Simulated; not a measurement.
# Fe (Im-3m): further runs

One crystal, Fe, is run at these levels: PBEsol, PBE; tasks: relaxation of cell and atoms, single point.

All numbers are computed with an electronic-structure code; they aren't measurements. Logs are shortened: lines on timing, memory, paths and dates and some standing lists are left out, and cuts for length are marked.

**1. Starting point**

Symmetry: Im-3m, No. 229, cubic system. Conventional cell: a = 2.886 Å, b = 2.886 Å, c = 2.886 Å, α = 90.00°, β = 90.00°, γ = 90.00°. Fe (site symmetry m-3m) has 8 Fe at 2.50 Å as nearest neighbours.

**2. Relaxation of cell and atoms, PBEsol, collinear spin, ferromagnetic start, target pressure 20 GPa, at which the enthalpy is minimised**

The input, input.yaml:

```yaml
crystal:
  lattice:
    - [-1.443, 1.443, 1.443]
    - [1.443, -1.443, 1.443]
    - [1.443, 1.443, -1.443]
  atoms:
    - { symbol: Fe, position: [0.0, 0.0, 0.0], spin: 3.0 }
hamiltonian:
  xc: pbesol
  pseudopotentials: { kind: paw }
magnetization:
  spin_polarized: true
kpoints:
  mp_grid: { grid: [10, 10, 10] }
scf:
  occupations: { method: fermi_dirac, width: 0.05 }
output:
  forces: true
  stress: true
  eigenvalues: true
relax:
  f_tol: 0.01
  max_steps: 40
  cell: { stress_tol: 0.05, p_target: 20.0 }
```

Potentials or basis: built-in PAW.

Launch:

```sh
$ dft run input.yaml --threads 2 --pin off --max-ram 5632MiB --backend cpu --events-out ev --progress --plain --runs-dir out
```

The log of the run:

```text
Warning: RAYON_NUM_THREADS=2 ignored (pool sized by the plan → 2); use --threads N
Engine: dft, x86_64-unknown-linux-gnu
Pseudopotentials: kind: paw
Pseudopotential: Fe, paw, valence charge 16, recommended cutoff 420 eV (normal), Fe.paw
Functional definition: PBEsol
  exchange = pbesol_x
  correlation = pbesol_c
Crystal: 1 atoms, lattice volume = 12.019 Å³
Basis set: ecut = 420 eV, 225 PW (Γ), exchange–correlation on 36×36×36 points (8 copies of the dense FFT grid, shifted against one another)
Bands: 14, of which v1, the nominal top of the filled ones, is band 8 counted from 1 (7 counted from 0)
Symmetry: 48 space group operations
Space group: Im-3m (ITA 229), of the structure as read, at distance tolerance 2.3e-5 Å
Magnetic group: BNS 229.140 (UNI 1642), of the structure as read, at distance tolerance 2.3e-5 Å
k-points: 47 of 1000
Non-local potential: Fe, projectors of the file, l = 0: 3, l = 1: 2, l = 2: 3, l = 3: 1
PAW form: soft (Blöchl's): semilocal exchange-correlation on the pseudo side does not see the compensation charge
PAW frozen core: Fe, regenerated for the run's functional, and the local potential with it (the file was generated under x = pbe(κ = 0.804, μ = 0.2195149727645171), c = pbe(β = 0.06672455060314922))
PAW one-centre angular grid: Fe, 590 points (default); XC on 64 Gauss nodes
Initial density: superposition of atomic densities (chi_scale 0.1, normalization cell)
Starting moments: Σ|m| = 3 μB on 1 of 1 site
Initial wavefunctions: pseudopotential atomic-orbital guess
Functional: x = pbesol(κ = 0.804, μ = 0.12345679012345678), c = pbesol(β = 0.046)
SCF iter   1: F=—  HF=-4448.775684 eV  |F-HF|=—  |Δ(HF+E_count)|=         —  Δρ=7.16e-2 (↑7.16e-2 ↓6.91e-2)  dr2=1.46e0  dr2_m=5.15e-2  M=2.585 μB ∫|m|=2.638 μB  β_m=0.30  ethr=3.10e-3  ⟨swp⟩=4.6  Hψ=6257  notcnv=0
Mixer restart at iter 1: flushing history
preconditioner: auto → none  [metal: Δε(μ)=0.020 eV  Ē_g=14.085 eV  σ=0.050 eV  W_gap=0.10  n_scr=0 (ndim 8)  ℏωp=30.3 eV  f_vac=0.000  D(μ)=1.54/eV (n_scr^D=18)]
SCF iter   2: F=—  HF=-4448.215582 eV  |F-HF|=—  |Δ(HF+E_count)|=   5.60e-1  Δρ=3.02e-2 (↑3.02e-2 ↓1.60e-2)  dr2=2.91e-2  dr2_m=4.81e-2  M=2.666 μB ∫|m|=2.738 μB  β_m=0.29  ethr=3.10e-3  ⟨swp⟩=2.9  Hψ=3169  notcnv=0  defer=102
SCF iter   3: F=—  HF=-4448.452979 eV  |F-HF|=—  |Δ(HF+E_count)|=         —  Δρ=3.84e-2 (↑3.84e-2 ↓3.76e-2)  dr2=3.69e-3  dr2_m=1.57e-1  M=2.295 μB ∫|m|=2.374 μB  β_m=0.29  ethr=1.82e-4  ⟨swp⟩=2.6  Hψ=2561  notcnv=0  defer=102
Mixer restart at iter 3: flushing history
SCF iter   4: F=—  HF=-4448.560962 eV  |F-HF|=—  |Δ(HF+E_count)|=   1.08e-1  Δρ=3.13e-2 (↑2.59e-2 ↓3.13e-2)  dr2=3.34e-3  dr2_m=8.89e-2  M=2.270 μB ∫|m|=2.360 μB  β_m=0.64  ethr=2.31e-5  ⟨swp⟩=2.4  Hψ=2190  notcnv=0  defer=102
SCF iter   5: F=—  HF=-4448.798701 eV  |F-HF|=—  |Δ(HF+E_count)|=   2.38e-1  Δρ=2.58e-2 (↑2.58e-2 ↓6.20e-3)  dr2=5.48e-2  dr2_m=1.61e-2  M=2.148 μB ∫|m|=2.268 μB  β_m=0.52  ethr=2.09e-5  ⟨swp⟩=3.3  Hψ=3097  notcnv=0  defer=102
SCF iter   6: F=—  HF=-4448.778630 eV  |F-HF|=—  |Δ(HF+E_count)|=   2.01e-2  Δρ=4.39e-3 (↑4.39e-3 ↓1.98e-3)  dr2=3.92e-3  dr2_m=2.38e-4  M=2.174 μB ∫|m|=2.305 μB  β_m=0.60  ethr=2.09e-5  ⟨swp⟩=2.1  Hψ=3122  notcnv=0  defer=97
SCF iter   7: F=—  HF=-4448.777181 eV  |F-HF|=—  |Δ(HF+E_count)|=   1.45e-3  Δρ=1.17e-3 (↑6.14e-4 ↓1.17e-3)  dr2=6.84e-5  dr2_m=7.87e-5  M=2.169 μB ∫|m|=2.299 μB  β_m=0.62  ethr=2.09e-5  ⟨swp⟩=1.1  Hψ=1379  notcnv=0  defer=97
SCF iter   8: F=—  HF=-4448.777197 eV  |F-HF|=—  |Δ(HF+E_count)|=   1.61e-5  Δρ=2.99e-4 (↑2.99e-4 ↓1.84e-4)  dr2=1.67e-5  dr2_m=1.22e-6  M=2.166 μB ∫|m|=2.297 μB  β_m=0.74  ethr=4.28e-7  ⟨swp⟩=2.0  Hψ=1728  notcnv=0  defer=97
SCF iter   9: F=—  HF=-4448.777219 eV  |F-HF|=—  |Δ(HF+E_count)|=   2.19e-5  Δρ=1.71e-4 (↑1.71e-4 ↓5.88e-5)  dr2=1.12e-6  dr2_m=1.41e-6  M=2.166 μB ∫|m|=2.297 μB  β_m=0.80  ethr=1.04e-7  ⟨swp⟩=2.1  Hψ=1665  notcnv=0  defer=97
SCF iter  10: F=—  HF=-4448.777220 eV  |F-HF|=—  |Δ(HF+E_count)|=   2.34e-7  Δρ=3.91e-5 (↑3.91e-5 ↓1.16e-5)  dr2=8.46e-8  dr2_m=6.55e-8  M=2.166 μB ∫|m|=2.297 μB  β_m=0.90  ethr=7.02e-9  ⟨swp⟩=2.3  Hψ=1872  notcnv=0  defer=97
SCF iter  11: F=—  HF=-4448.777220 eV  |F-HF|=—  |Δ(HF+E_count)|=   2.27e-8  Δρ=1.17e-5 (↑1.17e-5 ↓5.08e-6)  dr2=4.35e-9  dr2_m=7.39e-9  M=2.166 μB ∫|m|=2.297 μB  β_m=0.95  ethr=5.29e-10  ⟨swp⟩=2.3  Hψ=1666  notcnv=0  defer=97
SCF iter  12: F=-4448.777220 eV  HF=-4448.777220 eV  |F-HF|=1.61e-10  |Δ(HF+E_count)|=  9.74e-10  Δρ=9.12e-7 (↑9.12e-7 ↓5.26e-7)  dr2=1.87e-10  dr2_m=4.42e-12  M=2.166 μB ∫|m|=2.297 μB  ethr=2.72e-11  ⟨swp⟩=4.2  Hψ=4788  notcnv=0
SCF 1 converged in 12 iterations: F = -4448.777220 eV  dr2 = 1.87e-10
relax step   1: F+E_penalty+E_count = -4448.77721957 eV  Δ(F+E_penalty+E_count) = +0.000e0 eV  max|allowed force component| = 0.000e0 eV/Å  Δτ_max = 0.0000 Å  P = -19.804 GPa  Ω = 12.019 Å³  (12 SCF iters, dr2 threshold 1.00e-7 eV, accepted)
[... 11 lines left out ...]
relax step   5: F+E_penalty+E_count = -4448.81179406 eV  Δ(F+E_penalty+E_count) = +4.362e-4 eV  max|allowed force component| = 0.000e0 eV/Å  Δτ_max = 0.0000 Å  P = +19.999 GPa  Ω = 10.044 Å³  energy of the carried Pulay correction = +1.212e-3 eV  (5 SCF iters, dr2 threshold 2.81e-8 eV, accepted)
[... 13 lines left out ...]
relax step   6: F+E_penalty+E_count = -4448.81057177 eV  Δ(F+E_penalty+E_count) = +1.222e-3 eV  max|allowed force component| = 0.000e0 eV/Å  Δτ_max = 0.0000 Å  P = +20.038 GPa  Ω = 10.044 Å³  stress off target by 3.78e-2 GPa  SCF on the basis re-selected at this cell (its energy is not comparable with the rows above)  (9 SCF iters)
basis re-selected at this cell: Δ(F+E_penalty+E_count) = +1.222e-3 eV, ΔP = +0.038 GPa vs the last step (what re-selecting the basis moved, of the pressure what is left beyond the Pulay correction that the steps carried, after the strain that the cell walked since its last selection, with what the two solves' SCF thresholds leave and, on support functions, any second-order correction that the steps lacked; it is no measure of the basis error at this ecutwfc). The dense FFT grid was sized anew with the basis: this SCF ran on 16×16×16 points, the steps before it on 18×18×18, so part of this shift can come from that change (see relax.cell in the input reference). This SCF's stress stands 3.78e-2 GPa from its target on what of the cell is left free (relax.cell.stress_tol is 5.00e-2 GPa) and its largest allowed force component is 0.00e0 eV/Å (relax.f_tol is 1.00e-2 eV/Å): within both
SCF converged after 9 iterations
Magnetization: 1.9709 μB (8.9854 up, 7.0146 down)
Absolute magnetization: 2.0406 μB (∫|ρ↑−ρ↓|, with the PAW one-centre terms)
Spin contamination: 0.0216 ħ² per cell (⟨S²⟩ above its minimum at these occupations)
Per-site moments (μB) at R_I (Å): [(1.9864215116597013, 0.971091385838505)]
Free energy (F): -4448.810572 eV
Harris-Foulkes:  -4448.810572 eV  (|F-HF|=9.09e-13)
Internal energy: -4448.803202 eV  (E = F + TS)
E sigma→0 (E₀):  -4448.806887 eV
Entropy (-TS):   -0.007370 eV (-7.370 meV/atom)
Fermi energy:    21.522705 eV
--- Per-component energies (eV) ---
  E_band       = -169.244142
  E_kinetic    = 355.048145
  E_local      = -1910.800540  (includes V_loc(G=0)·N_el)
  E_nonlocal   = 218.168527
  E_hartree    = 809.136947
  E_xc         = -118.713169
  E_vxc        = -153.558078  (∫ρ·V_xc dr)
  E_paw        = -1334.272047  (= ΣΔE_a)
  E_vpaw       = -296.377014  (= ΣTr[D̂ρ^β])
  E_aug_tail   = 0.000906  (compensation charges beyond the density's cutoff)
  E_ewald      = -2467.551173
  E_core_change = 0.179202  (= ΣΔE_core)
  E_smearing   = -0.007370  (= −TS)
  E_closure    = 0.000000  (closes the sum)
  Σ components = -4448.810572   (vs F -4448.810572, Δ=0.00e0)
--- Forces (eV/Å), atoms counted from 1 ---
  atom   1  Fe    -0.00000000    -0.00000000    -0.00000000
  max |Σ_I F_I| component: 1.73e-31 eV/Å
--- Stress (GPa, compression-positive) ---
       20.037803       0.000000       0.000000
       -0.000000      20.037803      -0.000000
       -0.000000      -0.000000      20.037803
  P = ⅓ Tr σ = 20.0378 GPa (200.378 kbar)
--- Band table (eV; the first three rows and the last of 94) ---
  k-point 0 ↑: bands = ["-66.5219", "-32.3166", "-32.3166", "-32.3166", "12.0202", "18.8236", "18.8236", "18.8236", "20.3644", "20.3644", "46.6758", "46.6758", "46.6758", "53.1236"]
  k-point 1 ↑: bands = ["-66.5089", "-32.3792", "-32.3367", "-32.3167", "12.4752", "18.6852", "18.8018", "19.0904", "20.2356", "20.3763", "44.7400", "46.1995", "46.6523", "52.2164"]
  k-point 2 ↑: bands = ["-66.4749", "-32.5414", "-32.3891", "-32.3171", "13.7142", "18.3346", "18.6624", "19.8272", "20.1123", "20.4191", "40.6880", "44.4395", "46.6033", "49.3923"]
  k-point 46 ↓: bands = ["-63.9315", "-30.4905", "-30.4905", "-30.4905", "17.3379", "17.3379", "23.7496", "23.7496", "23.7496", "32.3851", "32.3851", "32.3851", "39.4862", "39.4862"]
--- Relaxed structure (5 steps of the walk, 5 accepted, 1 SCFs on fresh bases) ---
  F+E_penalty+E_count = -4448.81057177 eV   max|allowed force component| = 0.000e0 eV/Å   (the final SCF, on the basis selected at the relaxed cell)
  cell:  # Å, volume = 10.0435 Å³
    - [-1.3591754497493032, 1.3591754497493032, 1.3591754497493034]
    - [1.3591754497493032, -1.3591754497493032, 1.3591754497493034]
    - [1.3591754497493032, 1.3591754497493032, -1.3591754497493034]
  atoms:
    - { symbol: Fe, position: [0.0, 0.0, 0.0] }
```

It took 3.9 s on 2 threads of Intel Xeon 6975P-C (Granite Rapids), shared host; peak memory 0.34 GiB.

What came out:

| Item | Value |
| --- | --- |
| Free energy | -4448.8106 eV |
| Relaxed volume | 10.04 Å³/atom |
| Relaxed cell | a = 2.354 Å, b = 2.354 Å, c = 2.354 Å, α = 109.47°, β = 109.47°, γ = 109.47° |
| Space group after relaxing (to 0.05 Å) | Im-3m (No. 229) |
| Energy change on relaxing (the enthalpy is what falls) | -33.4 meV/atom |
| Ionic steps | 6 |
| Pressure after relaxing | 20.0 GPa |
| Band gap on the k mesh | none (metal or under the smearing width) |
| Net moment | 1.97 μB per cell |
| Absolute moment | 2.04 μB per cell |
| Site moments | Fe +1.99 μB |

Step by step:
| step | energy change (eV) | largest force (eV/Å) | volume (Å³) |
| --- | --- | --- | --- |
| 1 | 0.0000 | 0.0000 | 12.02 |
| 2 | -0.0636 | 0.0000 | 10.34 |
| 3 | -0.0271 | 0.0000 | 9.99 |
| 4 | -0.0350 | 0.0000 | 10.05 |
| 5 | -0.0346 | 0.0000 | 10.04 |
| 6 | -0.0334 | 0.0000 | 10.04 |

Final structure:
```cif
data_structure
_symmetry_space_group_name_H-M 'P 1'
_symmetry_Int_Tables_number 1
_cell_length_a 2.3542
_cell_length_b 2.3542
_cell_length_c 2.3542
_cell_angle_alpha 109.471
_cell_angle_beta 109.471
_cell_angle_gamma 109.471
_cell_volume 10.04
loop_
_atom_site_label
_atom_site_type_symbol
_atom_site_fract_x
_atom_site_fract_y
_atom_site_fract_z
_atom_site_occupancy
Fe1 Fe 0.00000 0.00000 0.00000 1
```

Caveat: the volume moved by over 15 %; the plane-wave basis is chosen anew once the cell has moved, so the energies of steps on either side of that aren't comparable; the PAW data sets come from PBE, with cores solved anew for the run's functional, which leaves a small shift of forces and pressure.

**3. Relaxation of cell and atoms, PBEsol, collinear spin, ferromagnetic start, target pressure 30 GPa, at which the enthalpy is minimised**

input.yaml: that of step 2 with these lines changed.

```diff
@@ -23,2 +23,2 @@
   max_steps: 40
-  cell: { stress_tol: 0.05, p_target: 20.0 }
+  cell: { stress_tol: 0.05, p_target: 30.0 }
```

Potentials or basis: built-in PAW.

Launch:

```sh
$ dft run input.yaml --threads 2 --pin off --max-ram 5632MiB --backend cpu --events-out ev --progress --plain --runs-dir out
```

Run time: 3.9 s. Hardware: 2 threads of Intel Xeon 6975P-C (Granite Rapids), shared host; peak memory 0.34 GiB.

It converged, with:

| Quantity | Value |
| --- | --- |
| Free energy | -4448.7645 eV |
| Relaxed volume | 9.75 Å³/atom |
| Relaxed cell | a = 2.331 Å, b = 2.331 Å, c = 2.331 Å, α = 109.47°, β = 109.47°, γ = 109.47° |
| Space group after relaxing (to 0.05 Å) | Im-3m (No. 229) |
| Energy change on relaxing (the enthalpy is what falls) | +12.7 meV/atom |
| Ionic steps | 6 |
| Pressure after relaxing | 30.0 GPa |
| Band gap on the k mesh | none (metal or under the smearing width) |
| Net moment | 1.91 μB per cell |
| Absolute moment | 1.97 μB per cell |
| Site moments | Fe +1.92 μB |

The path:
```tsv
step	energy change (eV)	largest force (eV/Å)	volume (Å³)
1	0.0000	0.0000	12.02
2	-0.0641	0.0000	10.35
3	0.0458	0.0000	9.58
4	0.0065	0.0000	9.77
5	0.0112	0.0000	9.75
6	0.0127	0.0000	9.75
```

Final structure:
```
Fe
1.0
    -1.34562    1.34562    1.34562
     1.34562   -1.34562    1.34562
     1.34562    1.34562   -1.34562
Fe
1
Direct
  0.00000 0.00000 0.00000
```

Levels at points of the mesh, in eV from the Fermi level:
Spin up:
| k point | band 6 | band 7 | band 8 | band 9 | band 10 | band 11 | band 12 | band 13 |
| --- | --- | --- | --- | --- | --- | --- | --- | --- |
| (0.00, 0.00, 0.00) | -2.74 | -2.74 | -2.74 | -1.13 | -1.13 | 25.43 | 25.43 | 25.43 |
| (0.00, 0.00, -0.50) | -4.14 | -1.04 | -0.86 | 0.23 | 0.72 | 8.70 | 19.01 | 22.31 |
| (-0.50, -0.50, -0.50) | -6.00 | 0.37 | 0.37 | 0.37 | 10.76 | 10.76 | 10.76 | 17.13 |
Spin down:
```csv
k point,band 4,band 5,band 6,band 7,band 8,band 9,band 10,band 11
"(0.00, 0.00, 0.00)",-51.56,-9.39,-1.11,-1.11,-1.11,1.31,1.31,25.45
"(0.00, 0.00, -0.50)",-51.57,-4.87,-2.69,0.49,1.19,1.65,2.64,9.99
"(-0.50, -0.50, -0.50)",-52.10,-4.41,-4.41,2.25,2.25,2.25,11.13,11.13
```

Caveat: the volume moved by over 15 %; the plane-wave basis is chosen anew once the cell has moved, so the energies of steps on either side of that aren't comparable; the PAW data sets come from PBE, with cores solved anew for the run's functional, which leaves a small shift of forces and pressure.

**4. Single point, PBE, collinear spin, ferromagnetic start (strained by +1 %)**

The input, input.yaml:

```yaml
crystal:
  lattice:
    - [-1.443, 1.443, 1.45743]
    - [1.443, -1.443, 1.45743]
    - [1.443, 1.443, -1.45743]
  atoms:
    - { symbol: Fe, position: [0.0, 0.0, 0.0], spin: 3.0 }
hamiltonian:
  xc: pbe
  pseudopotentials: { kind: paw }
magnetization:
  spin_polarized: true
kpoints:
  mp_grid: { grid: [10, 10, 10] }
scf:
  occupations: { method: fermi_dirac, width: 0.05 }
output:
  forces: true
  stress: true
  eigenvalues: true
```

Launch:

```sh
$ dft run input.yaml --threads 2 --pin off --max-ram 5632MiB --backend cpu --events-out ev --progress --plain --runs-dir out
```

Wall time 1.2 s (2 threads of Intel Xeon 6975P-C (Granite Rapids), shared host); peak memory 0.34 GiB.

It converged, with:

```yaml
Free_energy: -4480.4597 eV
Pressure: -12.5 GPa
Band_gap_on_the_k_mesh: none (metal or under the smearing width)
Net_moment: 2.18 μB per cell
Absolute_moment: 2.34 μB per cell
Site_moments: Fe +2.25 μB
```

Stress tensor (GPa, compression positive):
```
-12.17   0.00   0.00
  0.00 -12.17   0.00
  0.00   0.00 -13.28
```

Levels at points of the mesh, in eV from the Fermi level:
Spin up:
| k point | band 7 | band 8 | band 9 | band 10 | band 11 | band 12 |
| --- | --- | --- | --- | --- | --- | --- |
| (0.00, 0.00, 0.00) | -2.14 | -2.10 | -1.08 | -1.03 | 23.71 | 23.93 |
| (0.00, 0.00, -0.50) | -0.96 | -0.87 | 0.34 | 0.58 | 6.86 | 17.44 |
| (0.00, -0.50, 0.00) | -1.01 | -0.89 | 0.32 | 0.50 | 6.76 | 17.64 |
| (-0.50, -0.50, -0.50) | 0.07 | 0.09 | 0.09 | 9.19 | 9.55 | 9.55 |
Spin down:
| k point | band 5 | band 6 | band 7 | band 8 | band 9 | band 10 |
| --- | --- | --- | --- | --- | --- | --- |
| (0.00, 0.00, 0.00) | -7.99 | -0.24 | -0.24 | -0.17 | 1.70 | 1.77 |
| (0.00, 0.00, -0.50) | -3.31 | -1.46 | 0.61 | 1.63 | 1.98 | 2.56 |
| (0.00, -0.50, 0.00) | -3.32 | -1.38 | 0.52 | 1.55 | 1.96 | 2.56 |
| (-0.50, -0.50, -0.50) | -2.63 | -2.61 | 2.28 | 2.28 | 2.28 | 9.39 |

**5. Summary**

```csv
task,level,cell,target pressure (GPa),gap on the mesh (eV),pressure (GPa),moment (μB)
relaxation of cell and atoms,PBEsol,relaxed to 20 GPa,20,none,20.0,1.97
relaxation of cell and atoms,PBEsol,relaxed to 30 GPa,30,none,30.0,1.91
single point,PBE,strained by +1 %,-,none,-12.5,2.18
```

Alike in all rows: potentials or basis built-in PAW; spin collinear, ferromagnetic start; k mesh 10 × 10 × 10; cutoff (eV) 420; smearing fermi-dirac 0.05 eV.

Caveats: the volume moved by over 15 % (some runs); the plane-wave basis is chosen anew once the cell has moved, so the energies of steps on either side of that aren't comparable (some runs); the PAW data sets come from PBE, with cores solved anew for the run's functional, which leaves a small shift of forces and pressure (some runs).

Absolute energies hang on the potentials; compare differences alone.
